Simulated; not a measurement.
A sound run on ScAg (Pm-3m), total moment held at 0.75 μB (DFT, PBEsol, PAW with the program's default frozen-core files, scalar-relativistic):

```yaml
crystal:
  lattice:
    - [3.412, 0.0, 0.0]
    - [0.0, 3.412, 0.0]
    - [0.0, 0.0, 3.412]
  atoms:
    - { symbol: Sc, position: [0.5, 0.5, 0.5], spin: 0.75 }
    - { symbol: Ag, position: [0.0, 0.0, 0.0] }
magnetization:
  spin_polarized: true
  initial_magnetization: 0.75
  spin_locking: { lock_magnetization: hard }
kpoints:
  mp_grid: { grid: [10, 10, 10] }
scf:
  occupations: { method: fermi_dirac, width: 0.03 }
  lower_state_search: "off"
hamiltonian:
  xc: pbesol
  pseudopotentials: { kind: paw }
output:
  forces: true
  stress: true
  eigenvalues: true
```

It converged in 10 iterations. Site moments (μB): Sc1 0.36, Ag2 0.10. Cell moment 0.75 μB. Pressure -1.98 GPa.

The input is then changed, output keys apart:

```diff
-  occupations: { method: fermi_dirac, width: 0.03 }
+  max_iter: 80
```

**Question.** What does the program do with it?

**Answer.** The input was rejected before any iteration. The fault put in on purpose is no occupation method; the log may name another complaint first.
```
Error: YAML parse error: `scf.occupations.method` is required: fixed only where the cell keeps a band gap throughout the run, explicit beside scf.occupations.values (under evaluate: without them), else a smearing such as fermi_dirac (scf.occupations.width is optional; its entry in the input reference gives the default)
```
